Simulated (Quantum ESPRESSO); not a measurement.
# SrN2 under changes of volume

One of the cells (15.226 Å³/atom); the others are scaled copies at fixed shape and fractional positions:

```
Sr N
1.0
    -1.90552    1.90552    3.14503
     1.90552   -1.90552    3.14503
     1.90552    1.90552   -3.14503
Sr N
1 2
Cartesian
  0.0000 0.0000 0.0000
  0.0000 0.0000 2.5205
  0.0000 0.0000 3.7696
```

The cell comes from a database or a generator and needn't be the stable form of this composition.

* Program: Quantum ESPRESSO 7.5
* Functional: PBE
* Potentials or basis: SSSP 1.3 efficiency PBE
* Cutoff: 816 eV
* Density cutoff: 6531 eV
* k mesh: 10 × 10 × 10
* Occupations: fermi-dirac, width 0.05 eV
* Spin: no spin polarisation

```tsv
volume (Å³/atom)	energy over the lowest point (meV/atom)	pressure (GPa)	largest force (eV/Å)
14.313	?	?	?
14.617	12.57	5.5	1.007
14.922	4.09	3.1	0.519
15.226	0.05	0.9	0.064
15.531	0.00	-1.1	0.360
15.835	3.56	-2.9	0.755
16.140	10.36	-4.5	1.124
```

**Question.** What does the run at 14.313 Å³/atom give?

**Answer.** Energy over the lowest point 25.99 meV/atom; pressure 8.3 GPa; largest force 1.532 eV/Å.

Worked out: A Birch-Murnaghan fit of order 3 (a polynomial in V^(-2/3)) to the other rows has its minimum at 15.38 Å³/atom with B0 = V·E''(V) = 101 GPa and B' = 4.2 at fixed shape and positions, which overstates the stiffness. It gives 25.94 meV/atom at 14.313 Å³/atom, against the run's 25.99, and -dE/dV = 8.4 GPa, against 8.3.

Energies are extrapolated to zero smearing.

Caveats: forces of over 1 eV/Å show positions far from the minimum, so gaps and moduli don't describe the material at rest (some runs).

Timing: 7 timed runs behind this (PBE single point; inputs of 3 atoms) took 75 to 80 s of wall time each (median 78 s), on one thread of Arm Neoverse V1. Launch command: `OMP_NUM_THREADS=1 pw.x -in pw.in > pw.out`. The hosts were shared with other jobs.
